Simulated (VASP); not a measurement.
Crystal: AsP.

```
As P
1.0
     1.84263    1.06384    3.32627
    -1.84263    1.06384    3.32627
     0.00000   -2.12769    3.32627
As P
1 1
Direct
  0.77252 0.77252 0.77252
  0.22748 0.22748 0.22748
```

The cell comes from a database or a generator and needn't be the stable form of this composition.

Program: VASP 6.6.1. Alike in all runs: no spin polarisation; cell as given.

Order these runs on this cell by their pressure, lowest first.
A. level PBEsol0; potentials or basis VASP PAW PBE potentials, release 64 (As, P); k mesh 5 × 5 × 5; cutoff (eV) 520; smearing tetrahedron; grid for exact exchange (PRECFOCK) Normal; exchange at q = 0 truncated; other keys ISYM = 0; PREC = High
B. level r2SCAN+D3(BJ); potentials or basis VASP PAW PBE potentials, release 64 (As, P_h); k mesh 9 × 9 × 9; cutoff (eV) 900; smearing tetrahedron
C. level PBE; potentials or basis VASP PAW PBE potentials, release 64 (As, P); k mesh 9 × 9 × 9; cutoff (eV) 500; smearing gaussian 0.05 eV

A (-6.0 GPa), B (-3.4 GPa), C (-0.3 GPa).

Caveats: the PAW data sets were made with another functional, which shifts forces and pressure a little (some runs); pairwise dispersion overbinds metals, which lowers pressure and volume (some runs); tetrahedron occupations give inexact forces and stress in metals (some runs).

Cost: 3 timed runs behind this (inputs of 2 atoms) took 16 s to 13 min of wall time each, on one MPI rank of Intel Xeon 6975P-C (Granite Rapids). Of these: PBE single point, 16 s. Launch command: `mpirun -np 1 vasp_std > vasp.out`. The hosts were shared with other jobs.
